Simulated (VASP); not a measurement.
The system is MgF2.

```xyz
12
Lattice="5.0123 0.0000 0.0000 0.0000 5.0123 0.0000 0.0000 0.0000 5.0123" Properties=species:S:1:pos:R:3 pbc="T T T"
Mg    0.0000    2.5062    2.5062
Mg    2.5062    2.5062    0.0000
Mg    2.5062    0.0000    2.5062
Mg    0.0000    0.0000    0.0000
F     1.7038    0.8023    4.2100
F     0.8023    4.2100    1.7038
F     4.2100    1.7038    0.8023
F     3.3085    3.3085    3.3085
F     1.7038    1.7038    1.7038
F     0.8023    3.3085    4.2100
F     4.2100    0.8023    3.3085
F     3.3085    4.2100    0.8023
```

The cell comes from a database or a generator and needn't be the stable form of this composition.

```yaml
Program: VASP 6.6.1
Task: relaxation of cell and atoms
Functional: PBEsol
Potentials_or_basis: VASP PAW PBE potentials, release 64 (Mg, F)
Cutoff: 600 eV
k_mesh: 4 × 4 × 4
Occupations: gaussian, width 0.02 eV
Spin: no spin polarisation
```

At the start: pressure -4.6 GPa; volume 10.49 Å³/atom.

Problem. Where does the relaxation end?

Solution. Over 6 steps the energy falls by 7.0 meV/atom and the volume is 10.03 Å³/atom (-4.4 %); space group Pa-3 (No. 205, to 0.05 Å).

Step by step:
```
step  energy change (eV)  largest force (eV/Å)  pressure (GPa)  volume (Å³)
   1              0.0000                0.0228           -4.64       125.93
   2             -0.0839                0.0100           -0.10       120.47
   3             -0.0839                0.0106            0.00       120.37
   4             -0.0840                0.0094           -0.01       120.37
   5             -0.0841                0.0061            0.00       120.35
   6             -0.0841                0.0008            0.01       120.32
```

Final structure:
```
Mg F
1.0
     4.93687    0.00000    0.00000
     0.00000    4.93687    0.00000
     0.00000    0.00000    4.93687
Mg F
4 8
Cartesian
  0.0000 2.4684 2.4684
  2.4684 2.4684 0.0000
  2.4684 0.0000 2.4684
  0.0000 4.9369 0.0000
  1.6805 0.7879 4.1489
  0.7879 4.1489 1.6805
  4.1489 1.6805 0.7879
  3.2564 3.2564 3.2564
  1.6805 1.6805 1.6805
  0.7879 3.2564 4.1489
  4.1489 0.7879 3.2564
  3.2564 4.1489 0.7879
```

Caveat: the PAW data sets were made with another functional, which shifts forces and pressure a little.

The PBEsol cell relaxation behind this (12 atoms in its input) took 2.8 min of wall time on one MPI rank of Intel Xeon Platinum 8488C (Sapphire Rapids). Launch command: `mpirun -np 1 vasp_std > vasp.out`. The host was shared with other jobs.
